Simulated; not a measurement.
## A series in volume scale on PbSe

Results calculated with an electronic-structure code, not measured. Free energy against uniform scaling of the volume at fixed shape and fractions; periodic cell, basis, potentials, k mesh and filling as listed.

The cell before it is scaled or strained (space group Pm-3m, No. 221):
```
CELL_PARAMETERS angstrom
3.78430 0.00000 0.00000
0.00000 3.78430 0.00000
0.00000 0.00000 3.78430
ATOMIC_POSITIONS crystal
Pb 0.00000 0.00000 0.00000
Se 0.50000 0.50000 0.50000
```

Settings of every row: functional PBEsol; dispersion none; potentials all-electron LAPW; k mesh 6x6x6; k shift 0x0x0; occupations fermi dirac; smearing width 0.1 eV; spin none.

Limits: coarse k mesh, up to 40 meV an atom off; minimum outside the range; no spin-orbit coupling, which can matter with elements this heavy; the cell comes from a prototype or a list of computed structures and needn't be the stable phase.

```csv
row,volume scale,V (Å³/atom),energy above lowest point (meV/atom)
1,0.94,25.472,0
2,0.96,26.013,2.5
3,0.98,26.555,?
4,1,27.097,17.6
5,1.02,27.639,29.6
6,1.04,28.181,44.1
7,1.06,28.723,60.9
```

Question: what energy above lowest point should row 3 give?

Worked fit of energy above lowest point. Take u = (V_r/V)^(2/3) − 1 with V_r = 27.368 Å³ an atom, which is twice the finite (Eulerian) strain; such expansions in the strain, on which the Birch-Murnaghan equation of state is built, carry the rest volume and the bulk modulus. The shown rows have u = 0.04903, 0.03443, 0.00666, -0.00655, -0.01933, -0.0317. Least squares give energy above lowest point = 23.27 − 907.3 × u + 8829 × u² meV/atom; a straight line predicts inner rows, each left out in turn, worse (root mean square 5.5 against 0.017 meV/atom). All shown rows lie on it to the printed digit. The withheld row has u = 0.02031, so the fit gives 23.27 − 907.3 × (0.02031) + 8829 × (0.02031)² = 8.5 meV/atom.

The calculation gave 8.5 meV/atom. The fit meets it to the printed digit.

Run times: 7 timed runs behind this (inputs of 2 atoms) needed 6.7 to 12 s of wall time each (median 9.1 s), on one thread of Intel Xeon at 2.3 GHz. The hosts were shared with other jobs. The program was a development build.
